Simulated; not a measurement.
Input of a run:

input.yaml

```yaml
crystal:
  lattice:
    - [0.0, 3.182, 3.182]
    - [3.182, 0.0, 3.182]
    - [3.182, 3.182, 0.0]
  atoms:
    - { symbol: Pt, position: [0.0, 0.0, 0.0] }
    - { symbol: In, position: [0.75, 0.75, 0.75] }
    - { symbol: In, position: [0.25, 0.25, 0.25] }
hamiltonian:
  xc: lda
  pseudopotentials: { kind: paw }
kpoints:
  mp_grid: { grid: [5, 5, 5] }
scf:
  occupations: { method: fermi_dirac, width: 0.05 }
output:
  forces: true
  stress: true
elastic:
  mode: relaxed_ion
  stencil: two_point
```

Potentials or basis: built-in PAW.

Launch:

```console
$ dft run input.yaml --threads 2 --pin off --max-ram 5632MiB --backend cpu --events-out ev --progress --plain --runs-dir out
```

(1) Predict the elastic constants C11, C12, C44.

(2) Estimate the Voigt bulk modulus.

(3) Predict the pressure.

Results:

(1) 110, 103, -10 GPa.

(2) 105 GPa.

(3) -2.0 GPa.

Caveat: the elastic tensor has a negative eigenvalue, so either the cell is unstable as it stands or the mesh is too thin; the PAW data sets come from PBE, with cores solved anew for the run's functional, which leaves a small shift of forces and pressure.
